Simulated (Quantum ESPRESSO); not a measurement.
A run of Quantum ESPRESSO 7.5:

The input pw.in:

```
&CONTROL
  calculation = 'scf'
  prefix = 'pwscf'
  outdir = './tmp'
  pseudo_dir = './pseudo'
  tprnfor = .true.
  tstress = .true.
  disk_io = 'low'
/
&SYSTEM
  ibrav = 0
  nat = 2
  ntyp = 2
  ecutwfc = 55
  ecutrho = 440
  nbnd = 25
  occupations = 'smearing'
  smearing = 'fd'
  degauss = 0.00367493
  nspin = 2
  starting_magnetization(1) = 0.0417
  starting_magnetization(2) = 0
/
&ELECTRONS
  conv_thr = 4d-10
  electron_maxstep = 120
  mixing_beta = 0.3
/
ATOMIC_SPECIES
Yb   173.0540 Yb.paw.z_24.atompaw.wentzcovitch.v1.2.upf
O     15.9990 O.pbe-n-kjpaw_psl.0.1.UPF
CELL_PARAMETERS angstrom
   0.0000000000    2.4300000000    2.4300000000
   2.4300000000    0.0000000000    2.4300000000
   2.4300000000    2.4300000000    0.0000000000
ATOMIC_POSITIONS crystal
Yb     0.0000000000    0.0000000000    0.0000000000
O      0.5000000000    0.5000000000    0.5000000000
K_POINTS automatic
9 9 9 0 0 0
```

pp_density.in

```
&INPUTPP
  prefix = 'pwscf'
  outdir = './tmp'
  filplot = 'density.dat'
  plot_num = 0
/
&PLOT
  nfile = 1
  filepp(1) = 'density.dat'
  iflag = 3
  output_format = 6
  fileout = 'density.cube'
/
```

pp_potential.in

```
&INPUTPP
  prefix = 'pwscf'
  outdir = './tmp'
  filplot = 'potential.dat'
  plot_num = 11
/
&PLOT
  nfile = 1
  filepp(1) = 'potential.dat'
  iflag = 3
  output_format = 6
  fileout = 'potential.cube'
/
```

File pp_spin.in:

```
&INPUTPP
  prefix = 'pwscf'
  outdir = './tmp'
  filplot = 'spin.dat'
  plot_num = 6
/
&PLOT
  nfile = 1
  filepp(1) = 'spin.dat'
  iflag = 3
  output_format = 6
  fileout = 'spin.cube'
/
```

Potentials or basis: SSSP 1.3 efficiency PBE.

Command:

```sh
$ OMP_NUM_THREADS=1 pw.x -in pw.in > pw.out
$ OMP_NUM_THREADS=1 pp.x -in pp_density.in > pp_density.out
$ OMP_NUM_THREADS=1 pp.x -in pp_potential.in > pp_potential.out
$ OMP_NUM_THREADS=1 pp.x -in pp_spin.in > pp_spin.out
```

Hardware: 1 thread of Arm Neoverse V1, on a shared host.

Question: Estimate the wall time of this run.

Answer: Run time: 2.3 min on 1 thread of Arm Neoverse V1, with other jobs on the host, peak memory 0.37 GiB. Counts: scf iterations 20, bands 25, k points 35, g dense 30395.
